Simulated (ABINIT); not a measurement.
The system is TePdSe.

```
Te Pd Se
1.0
     3.92744    0.00000    0.00000
    -1.96372    3.40126    0.00000
     0.00000    0.00000    5.02889
Te Pd Se
1 1 1
Direct
  0.00000 0.00000 0.73055
  0.33333 0.66667 0.00891
  0.66667 0.33333 0.26054
```

The cell comes from a database or a generator and needn't be the stable form of this composition.

```yaml
Program: ABINIT 10.8.3 (patched build)
Task: relaxation of cell and atoms
Functional: PBEsol
Potentials_or_basis: PseudoDojo NC SR PBEsol v0.4.1 standard
Cutoff: 1170 eV
k_mesh: 6 × 6 × 4
Occupations: fermi-dirac, width 0.05 eV
Spin: no spin polarisation
```

At the start: pressure -2.7 GPa; volume 22.39 Å³/atom.

Problem. Where does the relaxation end?

Solution. Over 13 steps the energy falls by 8.1 meV/atom and the volume is 21.50 Å³/atom (-4.0 %); space group P3m1 (No. 156, to 0.05 Å).

Step by step:
```
step  energy change (eV)  largest force (eV/Å)  pressure (GPa)  volume (Å³)
   1              0.0000                0.1234           -2.69        67.18
   2             -0.0083                0.1137           -1.92        66.63
   3             -0.0174                0.2048            0.13        65.23
   4             -0.0182                0.1861            0.12        65.18
   5             -0.0231                0.1060           -0.01        64.67
   6             -0.0233                0.0998           -0.05        64.67
   7             -0.0241                0.0295           -0.09        64.56
   8             -0.0242                0.0092           -0.03        64.52
   9             -0.0242                0.0031            0.00        64.51
  10             -0.0242                0.0024            0.00        64.51
  11             -0.0242                0.0009            0.01        64.51
  12             -0.0242                0.0007            0.01        64.51
  13             -0.0242                0.0007            0.00        64.51
```

Final structure:
```yaml
crystal:
  lattice:
    - [3.90436, 0.00000, 0.00000]
    - [-1.95218, 3.38127, 0.00000]
    - [0.00000, 0.00000, 4.88685]
  atoms:
    - { symbol: Te, position: [0.00000, 0.00000, 0.72457] }
    - { symbol: Pd, position: [0.33333, 0.66667, 0.01113] }
    - { symbol: Se, position: [0.66667, 0.33333, 0.26430] }
```

Timing: the PBEsol cell relaxation behind this (3 atoms in its input) took 14 min of wall time on 4 MPI ranks of Arm Neoverse V1. Command: `mpirun --bind-to none -np 4 abinit run.abi > log 2>&1`. The host was shared with other jobs, which can slow a run.
